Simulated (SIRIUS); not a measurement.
# AlAs (Fm-3m) in SIRIUS: reference runs

Aim: a first look at AlAs with PBEsol, on the cell as given.

All numbers are computed with SIRIUS 7.10.0; they aren't measurements. Logs are shortened: lines on timing, memory, paths and dates and some standing lists are left out, and cuts for length are marked. The log counts tension as positive stress, the text compression.

### 1 The structure

The structure is cubic, space group Fm-3m (No. 225). Conventional cell: a = 5.297 Å, b = 5.297 Å, c = 5.297 Å, α = 90.00°, β = 90.00°, γ = 90.00°. As (site symmetry m-3m) is surrounded by 6 Al at 2.65 Å. Around Al (site symmetry m-3m) lie 6 As at 2.65 Å.

Measurements of this composition are mostly on another form, of space group No. 216.

### 2 Single point, PBEsol

The input, sirius.json:

```json
{
  "control": {
    "processing_unit": "cpu",
    "verbosity": 2,
    "num_bands_to_print": 16,
    "print_forces": true,
    "print_stress": true
  },
  "parameters": {
    "electronic_structure_method": "pseudopotential",
    "xc_functionals": ["XC_GGA_X_PBE_SOL", "XC_GGA_C_PBE_SOL"],
    "gk_cutoff": 9.2,
    "pw_cutoff": 18.4,
    "ngridk": [9, 9, 9],
    "shiftk": [0, 0, 0],
    "smearing": "fermi_dirac",
    "smearing_width": 0.0018374661,
    "num_bands": 16,
    "num_mag_dims": 0,
    "num_dft_iter": 100,
    "energy_tol": 1e-08,
    "density_tol": 1e-06
  },
  "iterative_solver": {
    "type": "davidson",
    "min_tolerance": 1e-09,
    "tolerance_scale": [0.1, 0.25]
  },
  "mixer": {
    "type": "anderson",
    "beta": 0.7,
    "max_history": 8
  },
  "settings": {
    "tol_ne": 1e-10,
    "pseudo_grid_cutoff": 6.5
  },
  "unit_cell": {
    "lattice_vectors": [
      [0.0, 5.004856493122, 5.004856493122],
      [5.004856493122, 0.0, 5.004856493122],
      [5.004856493122, 5.004856493122, 0.0]
    ],
    "atom_coordinate_units": "lattice",
    "atom_types": ["As", "Al"],
    "atom_files": {
      "As": "As.json",
      "Al": "Al.json"
    },
    "atoms": {
      "As": [
        [0.0, 0.0, 0.0]
      ],
      "Al": [
        [0.5, 0.5, 0.5]
      ]
    }
  }
}
```

Potentials or basis: PseudoDojo 0.4.1 PBEsol standard (scalar relativistic).

Command:

```
$ upf_to_json As.upf
$ upf_to_json Al.upf
$ OMP_NUM_THREADS=1 sirius.scf --input=sirius.json --output=out.json --task=0
```

What it wrote:

```text
[info] SIRIUS version : 7.10.0
[info] number of MPI ranks           : 1
[info] MPI grid                      : 1 1
[info] maximum number of OMP threads : 1
[fft] FFT context for density and potential
[fft] =====================================
[fft]   comm size                             : 1
[fft]   plane wave cutoff                     : 18.4
[fft]   grid size                             : 45 45 45   total : 91125
[fft]   grid limits                           : -22 22   -22 22   -22 22
[fft]   number of G-vectors within the cutoff : 13235
[fft]   local number of G-vectors             : 13235
[fft]   number of G-shells                    : 726
[fft] FFT context for coarse grid
[fft] =====================================
[fft]   comm size                             : 1
[fft]   plane wave cutoff                     : 18.4
[fft]   grid size                             : 45 45 45   total : 91125
[fft]   grid limits                           : -22 22   -22 22   -22 22
[fft]   number of G-vectors within the cutoff : 13235
[fft]   local number of G-vectors             : 13235
[fft]   number of G-shells                    : 726
[unit cell] lattice vectors
[unit cell]   a1 :       0.0000000000      5.0048564931      5.0048564931
[unit cell]   a2 :       5.0048564931      0.0000000000      5.0048564931
[unit cell]   a3 :       5.0048564931      5.0048564931      0.0000000000
[unit cell] reciprocal lattice vectors
[unit cell]   b1 :      -0.6277088380      0.6277088380      0.6277088380
[unit cell]   b2 :       0.6277088380     -0.6277088380      0.6277088380
[unit cell]   b3 :       0.6277088380      0.6277088380     -0.6277088380
[unit cell] unit cell volume :       250.72918176 [a.u.^3]
[unit cell] 1/sqrt(omega)    :         0.06315352
[unit cell] MT volume        :         0.00000000 ( 0.00%)
[unit cell] IT volume        :       250.72918176 (100.00%)
[unit cell] number of atom types : 2
[unit cell] type id : 0 symbol : As mt_radius :  13.410000 num_atoms : 1
[unit cell] type id : 1 symbol : Al mt_radius :  18.750000 num_atoms : 1
[unit cell] total number of atoms : 2
[unit cell] number of symmetry classes : 2
[unit cell] number of PAW atoms : 0
[unit cell] atom id  type id  class id             position                      vector_field
[unit cell] ------------------------------------------------------------------------------------------
[unit cell]      0        0        0      0.00000   0.00000   0.00000      0.00000   0.00000   0.00000
[unit cell]      1        1        1      0.50000   0.50000   0.50000      0.00000   0.00000   0.00000
[unit cell] atom id         position (Cartesian, a.u.)
[unit cell] ---------------------------------------------
[unit cell]      0       0.000000    0.000000    0.000000
[unit cell]      1       5.004856    5.004856    5.004856
[unit cell] class id : 0 atom id : 0
[unit cell] class id : 1 atom id : 1
[unit cell] minimum bond length:     5.004856
[unit cell] total number of pseudo wave-functions: 13
[sym] space group number   : 225
[sym] international symbol : Fm-3m
[sym] Hall symbol          : -F 4 2 3
[sym] space group transformation matrix :
[sym]   0.0000  0.5000  0.5000
[sym]   0.5000  0.0000  0.5000
[sym]   0.5000  0.5000  0.0000
[sym] space group origin shift :
[sym]   0.0000  0.0000  0.0000
[sym] number of space group operations  : 48
[sym] number of magnetic group operations : 48
[sym] metric tensor error: 0.0000e+00
[sym] rotation matrix error: 3.3307e-16
[sym] symmetry operations
[... list of symmetry operations ...]
[atom type] label          : As
[atom type] --------------------------------------------------------------------------------
[atom type] symbol         : As
[atom type] name           :
[atom type] zn             : 15
[atom type] mass           : 0
[atom type] mt_radius      : 13.41
[atom type] num_mt_points  : 1342
[atom type] grid_origin    : 0
[... 259 lines left out ...]
[find] +------------------------------+
[find] | SCF iteration  10 out of 100|
[find] +------------------------------+
[diagonalize] iterative solver tolerance (occupied, empty): 1.07239e-09 1.07239e-09
[diagonalize] average number of iterations: 3.85714
[diagonalize] Lowest band energies
[diagonalize] ik:    0   -0.944739   -0.944739   -0.944332   -0.944332   -0.944332   -0.139079    0.351689    0.351689    0.351689    0.407666    0.564756    0.564756    0.564756    0.640967    0.640967    0.640967
[diagonalize] ik:    1   -0.944739   -0.944739   -0.944328   -0.944323   -0.944323   -0.132980    0.292055    0.348350    0.348350    0.445954    0.566721    0.570557    0.570557    0.591153    0.591153    0.627243
[diagonalize] ik:    2   -0.944740   -0.944740   -0.944319   -0.944298   -0.944298   -0.115230    0.210806    0.341572    0.341572    0.458327    0.522516    0.522516    0.585112    0.620475    0.627243    0.627243
[diagonalize] ik:    3   -0.944742   -0.944742   -0.944308   -0.944268   -0.944268   -0.088333    0.137811    0.336168    0.336168    0.451849    0.483290    0.483290    0.560690    0.688794    0.691981    0.691981
[diagonalize] ik:    4   -0.944744   -0.944744   -0.944301   -0.944248   -0.944248   -0.061896    0.087510    0.333775    0.333775    0.447272    0.462411    0.462411    0.543955    0.765302    0.771516    0.771516
[diagonalize] ...
[diagonalize] ik:   30   -0.944771   -0.944713   -0.944291   -0.944263   -0.944204   -0.036144    0.122840    0.191497    0.251140    0.416002    0.509034    0.613444    0.641611    0.681712    0.737876    0.817640
[diagonalize] ik:   31   -0.944764   -0.944719   -0.944294   -0.944262   -0.944222   -0.051537    0.134708    0.201954    0.275309    0.436908    0.485483    0.586719    0.631033    0.715269    0.724680    0.769086
[diagonalize] ik:   32   -0.944800   -0.944686   -0.944358   -0.944208   -0.944186   -0.035708    0.143372    0.206709    0.226626    0.346018    0.476138    0.621335    0.737799    0.749720    0.809220    0.843519
[diagonalize] ik:   33   -0.944789   -0.944697   -0.944328   -0.944232   -0.944186   -0.029189    0.153179    0.160987    0.227949    0.383074    0.530694    0.571088    0.690666    0.723945    0.794414    0.870091
[diagonalize] ik:   34   -0.944779   -0.944705   -0.944299   -0.944264   -0.944186   -0.030265    0.146514    0.185396    0.198006    0.438021    0.508412    0.571597    0.640433    0.753885    0.759921    0.887783
[find] Charges and magnetic moments
[find] --------------------------------------------------------------------------------
[find] total charge          : 18.000000
[find] Energy
[find] --------------------------------------------------------------------------------
[find] valence_eval_sum               :      -8.21514601
[find] <rho|V^{XC}>                   :     -17.07788911
[find] <rho|E^{XC}>                   :     -24.60519829
[find] <mag|B^{XC}>                   :       0.00000000
[find] <rho|V^{H}>                    :      68.07548901
[find] one-electron contribution      :     -59.21274591 (Ha),    -118.42549182 (Ry)
[find] hartree contribution           :      34.03774450
[find] xc contribution                :     -24.60519829
[find] ewald contribution             :     -58.48987312
[find] PAW contribution               :       0.00000000
[find] smearing (-TS)                 :      -0.00026297
[find] SCF correction                 :       0.00000073
[find] Total energy                   :    -108.27007209 (Ha),    -216.54014418 (Ry)
[find] Free energy (E-TS)             :    -108.27033506 (Ha),    -216.54067012 (Ry)
[find] band gap (eV)                  :       0.00000000
[find] Efermi                         :       0.34301578
[find] iteration : 10, RMS : 2.763027928915e-08, energy difference : -1.135489924309e-09
[find] Hartree energy of density residual : 1.208427848458e-13
[find] bands are converged : true
[find] iterative solver converged : true
[find] converged after 11 SCF iterations!
[find] Charges and magnetic moments
[find] --------------------------------------------------------------------------------
[find] total charge          : 18.000000
[find] Energy
[find] --------------------------------------------------------------------------------
[find] valence_eval_sum               :      -8.21514601
[find] <rho|V^{XC}>                   :     -17.07788911
[find] <rho|E^{XC}>                   :     -24.60519829
[find] <mag|B^{XC}>                   :       0.00000000
[find] <rho|V^{H}>                    :      68.07548901
[find] one-electron contribution      :     -59.21274591 (Ha),    -118.42549182 (Ry)
[find] hartree contribution           :      34.03774450
[find] xc contribution                :     -24.60519829
[find] ewald contribution             :     -58.48987312
[find] PAW contribution               :       0.00000000
[find] smearing (-TS)                 :      -0.00026297
[find] SCF correction                 :       0.00000073
[find] Total energy                   :    -108.27007209 (Ha),    -216.54014418 (Ry)
[find] Free energy (E-TS)             :    -108.27033506 (Ha),    -216.54067012 (Ry)
[find] band gap (eV)                  :       0.00000000
[find] Efermi                         :       0.34301578
[ground_state] === stress tensor components [kbar] ===
[ground_state] === stress_kin ===
[ground_state] -60223.067986   -0.000000   -0.000000
[ground_state]    -0.000000-60223.067986    0.000000
[ground_state]    -0.000000    0.000000-60223.067986
[ground_state] === stress_har ===
[ground_state] -13313.499969   -0.000000    0.000000
[ground_state]    -0.000000-13313.499969    0.000000
[ground_state]     0.000000    0.000000-13313.499969
[ground_state] === stress_ewald ===
[ground_state] 22877.688733    0.000000    0.000000
[ground_state]     0.00000022877.688733   -0.000000
[ground_state]     0.000000   -0.00000022877.688733
[ground_state] === stress_vloc ===
[ground_state]   583.870884    0.000000    0.000000
[ground_state]     0.000000  583.870884   -0.000000
[ground_state]     0.000000   -0.000000  583.870884
[ground_state] === stress_xc ===
[ground_state] -8671.299052   -0.000000    0.000000
[ground_state]    -0.000000-8671.299052    0.000000
[ground_state]     0.000000    0.000000-8671.299052
[ground_state] === stress_core ===
[ground_state] 15529.930596    0.000000   -0.000000
[ground_state]     0.00000015529.930596   -0.000000
[ground_state]    -0.000000   -0.00000015529.930596
[ground_state] === stress_nonloc ===
[ground_state] 43241.626554    0.000000   -0.000000
[ground_state]     0.00000043241.626554   -0.000000
[ground_state]    -0.000000   -0.00000043241.626554
[ground_state] === stress_us_nl ===
[ground_state] 43241.626554    0.000000   -0.000000
[ground_state]     0.00000043241.626554   -0.000000
[ground_state]    -0.000000   -0.00000043241.626554
[ground_state] === stress_total ===
[ground_state]    25.249760    0.000000   -0.000000
[ground_state]     0.000000   25.249760   -0.000000
[ground_state]    -0.000000   -0.000000   25.249760
[ground_state] ==== total Forces in Ha/bohr =====
[ground_state] atom:    0, force:       0.0000000      0.0000000      0.0000000
[ground_state] atom:    1, force:       0.0000000      0.0000000      0.0000000
[ground_state] ==== ultrasoft contribution from Qij =====
[ground_state] atom:    0, force:       0.0000000      0.0000000      0.0000000
[ground_state] atom:    1, force:       0.0000000      0.0000000      0.0000000
[ground_state] ==== non-local contribution from Beta-projector =====
[ground_state] atom:    0, force:       0.0000000      0.0000000      0.0000000
[ground_state] atom:    1, force:       0.0000000      0.0000000      0.0000000
[ground_state] ==== contribution from local potential =====
[ground_state] atom:    0, force:       0.0000000      0.0000000      0.0000000
[ground_state] atom:    1, force:       0.0000000      0.0000000      0.0000000
[ground_state] ==== contribution from core density =====
[ground_state] atom:    0, force:       0.0000000      0.0000000      0.0000000
[ground_state] atom:    1, force:       0.0000000      0.0000000      0.0000000
[ground_state] ==== Ewald forces from ions =====
[ground_state] atom:    0, force:       0.0000000      0.0000000      0.0000000
[ground_state] atom:    1, force:       0.0000000      0.0000000      0.0000000
[~DFT_ground_state] local op. applied: 14778
[~DFT_ground_state] evp. work count: 3701.1
[~DFT_ground_state] number of iterative solver steps: 1387
```

It took 50 s on 1 thread of Arm Neoverse V1, shared host; peak memory 0.39 GiB.

What came out:

* Free energy: -2946.1859 eV
* Pressure: -2.5 GPa
* Band gap on the k mesh: none (metal or under the smearing width)
